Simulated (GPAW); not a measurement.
# ScF3 (Pm-3m) in GPAW: reference runs

How does ScF3 come out in PBE? The cell is run as given and disturbed.

All numbers are computed with GPAW 26.7.0; they aren't measurements. Logs are shortened: lines on timing, memory, paths and dates and some standing lists are left out, and cuts for length are marked. The log counts tension as positive stress, the text compression.

## Step 1: Starting point

The structure is cubic, space group Pm-3m (No. 221). The conventional cell has a = 4.012 Å, b = 4.012 Å, c = 4.012 Å, α = 90.00°, β = 90.00°, γ = 90.00°. Sc (site symmetry m-3m) has 6 F at 2.01 Å as nearest neighbours. F (site symmetry 4/mmm) is surrounded by 2 Sc at 2.01 Å.

## Step 2: Single point, PBE

Input file run.py:

```python
from ase import Atoms
from ase.dft.bandgap import bandgap
from ase.io import write
from ase.units import Bohr, GPa
from gpaw import GPAW, PW
from gpaw.elf import elf_from_dft_calculation

atoms = Atoms(['Sc', 'F', 'F', 'F'],
              cell=[[4.01245, 0.0, 0.0],
                    [0.0, 4.01245, 0.0],
                    [0.0, 0.0, 4.01245]],
              scaled_positions=[[0.0, 0.0, 0.0],
                                [0.0, 0.0, 0.5],
                                [0.0, 0.5, 0.0],
                                [0.5, 0.0, 0.0]],
              pbc=True)

calc = GPAW(mode=PW(800),
            xc='PBE',
            kpts={'size': (7, 7, 7), 'gamma': True},
            occupations={'name': 'fermi-dirac', 'width': 0.05},
            nbands=30,
            convergence={'density': 1e-05, 'energy': 1e-05},
            maxiter=150,
            txt='gpaw.txt')
atoms.calc = calc
energy = atoms.get_potential_energy()
forces = atoms.get_forces()
stress = atoms.get_stress()
calc.write('gs.gpw')
write('result.traj', atoms)
print(f'Energy: {energy:.6f} eV')
print('Forces (eV/A):')
print(forces.round(4))
print('Stress (GPa):', (stress / GPa).round(3))
print('Fermi level:', round(calc.get_fermi_level(), 4), 'eV')
print(f'Gap: {bandgap(calc)[0]:.4f} eV, direct: {bandgap(calc, direct=True)[0]:.4f} eV')

# fields on the real-space grid
write('density.cube', atoms, data=calc.get_pseudo_density() * Bohr**3)
write('potential.cube', atoms, data=calc.get_electrostatic_potential())
write('elf.cube', atoms, data=elf_from_dft_calculation(calc).data)
```

Potentials or basis: GPAW PAW data sets (gpaw-data 1.2.1), pw.

Command:

```
> OMP_NUM_THREADS=1 python run.py
```

gpaw.txt:

```text
__  _  _
 | _ |_)|_||  |
 |__||  | ||/\| - 26.7.0

Input parameters:
  mode=PW(ecut=800.0),
  convergence={'density': 1e-05, 'energy': 1e-05},
  kpts=MonkhorstPack(size=(7, 7, 7), gamma=True),
  maxiter=150,
  nbands=30,
  occupations=Occupations(name='fermi-dirac', width=0.05),
  xc=XC(name='PBE')

Diagonalizing LCAO Hamiltonian
Converting LCAO to pw mode
   .---------.
  /|         |
 * |         |
 | |         |
 | |         |
 F .---------.
 |F         /
 Sc---F----*

Atoms  # Å, Bohr magnetons
|   | symbol |        x |        y |        z |    initial magnetic moments |
|---|--------|----------|----------|----------|-----------------------------|
| 0 |     Sc | 0.000000 | 0.000000 | 0.000000 | ( 0.0000,  0.0000,  0.0000) |
| 1 |      F | 0.000000 | 0.000000 | 2.006225 | ( 0.0000,  0.0000,  0.0000) |
| 2 |      F | 0.000000 | 2.006225 | 0.000000 | ( 0.0000,  0.0000,  0.0000) |
| 3 |      F | 2.006225 | 0.000000 | 0.000000 | ( 0.0000,  0.0000,  0.0000) |

Unit cell  # Å
| periodic |        x |        y |        z |  lengths |    angles |
|----------|----------|----------|----------|----------|-----------|
|      yes | 4.012450 | 0.000000 | 0.000000 | 4.012450 | 90.000000 |
|      yes | 0.000000 | 4.012450 | 0.000000 | 4.012450 | 90.000000 |
|      yes | 0.000000 | 0.000000 | 4.012450 | 4.012450 | 90.000000 |

Number of symmetries: 48
Symmetry operations  # r_c * U_cc + t_c -> r_c
|    | kind |            matrix            |
|----|------|------------------------------|
|  0 |  E   |  1, 0, 0,  0, 1, 0,  0, 0, 1 |
|  1 |  σ   |  1, 0, 0,  0, 1, 0,  0, 0,-1 |
|  2 |  σ   |  1, 0, 0,  0, 0, 1,  0, 1, 0 |
|  3 |  C4  |  1, 0, 0,  0, 0, 1,  0,-1, 0 |
|  4 |  C4  |  1, 0, 0,  0, 0,-1,  0, 1, 0 |
|  5 |  σ   |  1, 0, 0,  0, 0,-1,  0,-1, 0 |
|  6 |  σ   |  1, 0, 0,  0,-1, 0,  0, 0, 1 |
|  7 |  C2  |  1, 0, 0,  0,-1, 0,  0, 0,-1 |
|  8 |  σ   |  0, 1, 0,  1, 0, 0,  0, 0, 1 |
|  9 |  C2  |  0, 1, 0,  1, 0, 0,  0, 0,-1 |
| 10 |  C3  |  0, 1, 0,  0, 0, 1,  1, 0, 0 |
| 11 |  S6  |  0, 1, 0,  0, 0, 1, -1, 0, 0 |
| 12 |  S6  |  0, 1, 0,  0, 0,-1,  1, 0, 0 |
| 13 |  C3  |  0, 1, 0,  0, 0,-1, -1, 0, 0 |
| 14 |  C4  |  0, 1, 0, -1, 0, 0,  0, 0, 1 |
| 15 |  S4  |  0, 1, 0, -1, 0, 0,  0, 0,-1 |
| 16 |  C3  |  0, 0, 1,  1, 0, 0,  0, 1, 0 |
| 17 |  S6  |  0, 0, 1,  1, 0, 0,  0,-1, 0 |
| 18 |  σ   |  0, 0, 1,  0, 1, 0,  1, 0, 0 |
| 19 |  C4  |  0, 0, 1,  0, 1, 0, -1, 0, 0 |
| 20 |  C2  |  0, 0, 1,  0,-1, 0,  1, 0, 0 |
| 21 |  S4  |  0, 0, 1,  0,-1, 0, -1, 0, 0 |
| 22 |  S6  |  0, 0, 1, -1, 0, 0,  0, 1, 0 |
| 23 |  C3  |  0, 0, 1, -1, 0, 0,  0,-1, 0 |
| 24 |  S6  |  0, 0,-1,  1, 0, 0,  0, 1, 0 |
| 25 |  C3  |  0, 0,-1,  1, 0, 0,  0,-1, 0 |
| 26 |  C4  |  0, 0,-1,  0, 1, 0,  1, 0, 0 |
| 27 |  σ   |  0, 0,-1,  0, 1, 0, -1, 0, 0 |
| 28 |  S4  |  0, 0,-1,  0,-1, 0,  1, 0, 0 |
| 29 |  C2  |  0, 0,-1,  0,-1, 0, -1, 0, 0 |
| 30 |  C3  |  0, 0,-1, -1, 0, 0,  0, 1, 0 |
| 31 |  S6  |  0, 0,-1, -1, 0, 0,  0,-1, 0 |
| 32 |  C4  |  0,-1, 0,  1, 0, 0,  0, 0, 1 |
| 33 |  S4  |  0,-1, 0,  1, 0, 0,  0, 0,-1 |
| 34 |  S6  |  0,-1, 0,  0, 0, 1,  1, 0, 0 |
| 35 |  C3  |  0,-1, 0,  0, 0, 1, -1, 0, 0 |
| 36 |  C3  |  0,-1, 0,  0, 0,-1,  1, 0, 0 |
| 37 |  S6  |  0,-1, 0,  0, 0,-1, -1, 0, 0 |
| 38 |  σ   |  0,-1, 0, -1, 0, 0,  0, 0, 1 |
| 39 |  C2  |  0,-1, 0, -1, 0, 0,  0, 0,-1 |
| 40 |  σ   | -1, 0, 0,  0, 1, 0,  0, 0, 1 |
| 41 |  C2  | -1, 0, 0,  0, 1, 0,  0, 0,-1 |
| 42 |  C2  | -1, 0, 0,  0, 0, 1,  0, 1, 0 |
| 43 |  S4  | -1, 0, 0,  0, 0, 1,  0,-1, 0 |
| 44 |  S4  | -1, 0, 0,  0, 0,-1,  0, 1, 0 |
| 45 |  C2  | -1, 0, 0,  0, 0,-1,  0,-1, 0 |
| 46 |  C2  | -1, 0, 0,  0,-1, 0,  0, 0, 1 |
| 47 |  i   | -1, 0, 0,  0,-1, 0,  0, 0,-1 |

BZ-sampling:
  Number of BZ points: 343
  Number of IBZ points: 20

  Monkhorst-Pack size: [7, 7, 7]
  Monkhorst-Pack shift: [0, 0, 0]

K-points  # in reciprocal-cell coordinates
|     |                                coordinates |     weight |
|-----|--------------------------------------------|------------|
|   0 | (  0.00000000,   0.00000000,   0.00000000) | 0.00291545 |
|   1 | (  0.14285714,   0.00000000,   0.00000000) | 0.01749271 |
|   2 | (  0.14285714,   0.14285714,   0.00000000) | 0.03498542 |
|   3 | (  0.14285714,   0.14285714,   0.14285714) | 0.02332362 |
|   4 | (  0.28571429,   0.00000000,   0.00000000) | 0.01749271 |
|   5 | (  0.28571429,   0.14285714,   0.00000000) | 0.06997085 |
|   6 | (  0.28571429,   0.14285714,   0.14285714) | 0.06997085 |
|   7 | (  0.28571429,   0.28571429,   0.00000000) | 0.03498542 |
|   8 | (  0.28571429,   0.28571429,   0.14285714) | 0.06997085 |
|   9 | (  0.28571429,   0.28571429,   0.28571429) | 0.02332362 |
| ... |                                            |            |
|  19 | (  0.42857143,   0.42857143,   0.42857143) | 0.02332362 |

Plane wave coefficients: 3335
Cutoff: 800.0 eV

Spin-components: 1 (collinear spins)
Bands:           30
Projectors:      21
Spin-degeneracy: 2
Datatype:        complex128

Parallelization:
  kpt:    1
  domain: 1
  band:   1

Density:
  Valence electrons: 32.0
  Components: 1
  Grid points: [27 27 27]
  Charge: 0.0  # |e|

Potential:
  Grid points: [27 27 27]

species:
  Sc:
    name:    Scandium
    Z:       21.0
    valence: 11
    core:    10
    charge:  0.0  # [|e|]
    compensation charges:
      type: gauss
      rc: 0.39  # [Å]
      lmax: 2
    cutoffs:
      filter: 2.14  # [Å]
      core: 1.08  # [Å]
    projectors
    | kind |    occ | energy [eV] | rcut [Å] |
    |------|--------|-------------|----------|
    |   3s |  2.000 |     -55.031 |    1.228 |
    |   4s |  2.000 |      -4.183 |    1.228 |
    |   3p |  6.000 |     -33.625 |    1.281 |
    |   4p |  0.000 |      -1.467 |    1.281 |
    |   3d |  1.000 |      -3.233 |    1.196 |
    |    d |        |      23.979 |    1.196 |

    Using partial waves for Sc as LCAO basis

  F:
    name:    Fluorine
    Z:       9.0
    valence: 7
    core:    2
    charge:  0.0  # [|e|]
    compensation charges:
      type: gauss
      rc: 0.20  # [Å]
      lmax: 2
    cutoffs:
      filter: 1.14  # [Å]
      core: 0.74  # [Å]
    projectors
    | kind |    occ | energy [eV] | rcut [Å] |
    |------|--------|-------------|----------|
    |   2s |  2.000 |     -29.898 |    0.635 |
    |   2p |  5.000 |     -11.110 |    0.635 |
    |    s |        |      -2.687 |    0.635 |
    |    p |        |      16.102 |    0.635 |
    |    d |        |       0.000 |    0.635 |

    Using partial waves for F as LCAO basis

Reference energy: -28931.125476  # eV

eigensolver:
  PPCG
  Converge bands: occupied
  niter=2

density mixing:
  MSR1-Mixer
  Pratt-step length: 0.05
  Maximum mixing coefficient: 0.75
  Old densities: 10
  SVD Regularization: 0.005
  Good broyden scale: 1.0
  Trust region scale: 1.0
  Backstep threshold: 4.0
  History deletion threshold: 6.0
  Fourier metric: weight=20.0, sigma=0.015

occupation numbers:
  Fermi-Dirac:
    width: 0.0500  # eV

poisson solver:
  ecut: 6400.0  # eV

xc functional:
  name: PBE with 2 nearest neighbor stencil

convergence criteria:
- Maximum integral of absolute [dens]ity change: 1e-05 electrons / valence electron
- Maximum [total energy] change in last 3 cyles: 1e-05 eV / valence electron
- Maximum integral of absolute [eigenst]ate change: 4e-08 eV^2 / valence electron
maximum number of iterations: 150

SCF iterations
|iter     | |      energy | eigst |  dens |
|---------|-|-------------|-------|-------|
|iter:   1| |  -28.174715 | +0.06 |       |
|iter:   2| |  -27.565334 | -1.56 | -1.00 |
|iter:   3| |  -25.933114 | -0.50 | -1.05 |
|iter:   4| |  -25.940457 | -2.23 | -1.57 |
|iter:   5| |  -25.948976 | -2.60 | -1.83 |
|iter:   6| |  -25.948920 | -4.60 | -2.97 |
|iter:   7| |  -25.948954c| -5.44 | -3.35 |
|iter:   8| |  -25.948958c| -6.21 | -3.84 |
|iter:   9| |  -25.948958c| -7.98c| -4.99 |
|iter:  10| |  -25.948958c| -8.45c| -5.46c|

Converged in 10 steps
Energy contributions relative to reference atoms: (reference = -28931.125476)

Energy contributions:
  Kinetic:          30.335411
  Coulomb:         -33.773567
  Zero:              0.329222
  External:          0.000000
  Xc:              -22.840024
  Entropy:           0.000000
  Spinorbit:         0.000000
  ----------------------------
  Free energy:     -25.948958
  Extrapolated:    -25.948958

dipole moment: (-34.792349, -34.792349, -34.792349)  # |e|*Ang

Fermi level: 0.088
Eigenvalues  # (at kpt = [0.000, 0.000, 0.000])
| band index |      eig [eV] | occ [0-2] |
|------------|---------------|-----------|
|          0 |       -48.218 |     2.000 |
|        ... |               |           |
|          8 |        -3.957 |     2.000 |
|          9 |        -3.957 |     2.000 |
|         10 |        -2.815 |     2.000 |
|         11 |        -2.815 |     2.000 |
|         12 |        -2.815 |     2.000 |
|         13 |        -2.768 |     2.000 |
[... 8 lines left out ...]
|         22 |        13.989 |     0.000 |
|         23 |        13.989 |     0.000 |
|        ... |               |           |
|         29 |        19.727 |     0.000 |

Gap: 6.359 eV
Transition (v -> c):
  (s=0, k=19, n=15, [0.43, 0.43, 0.43]) -> (s=0, k=0, n=16, [0.00, 0.00, 0.00])
Direct/indirect transitions are different
Direct gap: 6.856 eV
Transition at: (s=0, k=0, n=15, [0.00, 0.00, 0.00])

Forces  # eV/Ang
|        x |        y |        z |
|----------|----------|----------|
| -0.00000 | -0.00000 | -0.00000 |  # Sc   0
|  0.00000 | -0.00000 |  0.00000 |  # F    1
| -0.00000 |  0.00000 |  0.00000 |  # F    2
|  0.00000 |  0.00000 | -0.00000 |  # F    3

Stress tensor  # eV/Ang^3
|         x |         y |         z |
|-----------|-----------|-----------|
| -0.013444 | -0.000000 |  0.000000 |
| -0.000000 | -0.013444 |  0.000000 |
|  0.000000 |  0.000000 | -0.013444 |

# Writing to gs.gpw (mode='')
```

It took 42 s on 1 thread of Arm Neoverse V1, shared host; peak memory 0.2 GiB.

Results:

| Property | Result |
| --- | --- |
| Free energy | -25.9490 eV |
| Pressure | 2.2 GPa |
| Band gap on the k mesh | 6.36 eV, indirect (least direct gap 6.86 eV) |

Caveat: an odd mesh through Γ misses points on the zone boundary, where band edges often lie.

## Step 3: Single point, PBE (atoms moved at random, drawn with an rms of 0.05 Å)

Input file run.py:

```python
from ase.dft.bandgap import bandgap
from ase.io import read, write
from ase.units import GPa
from gpaw import GPAW, PW

atoms = read('ScF3.xyz')

calc = GPAW(mode=PW(800),
            xc='PBE',
            kpts={'size': (7, 7, 7), 'gamma': True},
            occupations={'name': 'fermi-dirac', 'width': 0.05},
            nbands=30,
            convergence={'density': 1e-05, 'energy': 1e-05},
            maxiter=150,
            txt='gpaw.txt')
atoms.calc = calc
energy = atoms.get_potential_energy()
forces = atoms.get_forces()
stress = atoms.get_stress()
calc.write('gs.gpw')
write('result.traj', atoms)
print(f'Energy: {energy:.6f} eV')
print('Forces (eV/A):')
print(forces.round(4))
print('Stress (GPa):', (stress / GPa).round(3))
print('Fermi level:', round(calc.get_fermi_level(), 4), 'eV')
print(f'Gap: {bandgap(calc)[0]:.4f} eV, direct: {bandgap(calc, direct=True)[0]:.4f} eV')
```

Input file ScF3.xyz:

```xyz
4
Lattice="4.0124500000 0.0000000000 0.0000000000 0.0000000000 4.0124500000 0.0000000000 0.0000000000 0.0000000000 4.0124500000" Properties=species:S:1:pos:R:3 pbc="T T T"
Sc    -0.0105487310     -0.0161541237      0.0345792941
F      0.0023994451      0.0059223762      2.0801664286
F      0.0508578038      2.0570507042      0.0017654780
F      1.9979473157      0.0225539815     -0.0224055208
```

Potentials or basis: GPAW PAW data sets (gpaw-data 1.2.1), pw.

Command:

```
> OMP_NUM_THREADS=1 python run.py
```

Run time: 5.7 min. Hardware: 1 thread of Arm Neoverse V1, shared host; peak memory 0.57 GiB.

Results (log left out):

```
Free energy            : -25.9021 eV
Pressure               : 2.6 GPa
Largest force          : 0.795 eV/Å
Band gap on the k mesh : 6.38 eV, indirect (least direct gap 6.88 eV)
```

Forces in eV/Å, atoms in the order of the input:
```
Sc   0.019  0.649  0.374
F   -0.040  0.074 -0.677
F   -0.083 -0.778  0.138
F    0.104  0.055  0.166
```

Stress tensor (GPa, compression positive):
```
 2.15 -0.06  0.00
-0.06  3.02 -0.03
 0.00 -0.03  2.49
```

Levels at points of the mesh, in eV from the valence-band top:
```tsv
k point	band 13	band 14	band 15	band 16	band 17	band 18	band 19	band 20
(0.00, 0.00, 0.00)	-0.54	-0.51	-0.50	-0.50	6.38	6.39	6.41	7.92
```

Caveat: an odd mesh through Γ misses points on the zone boundary, where band edges often lie.
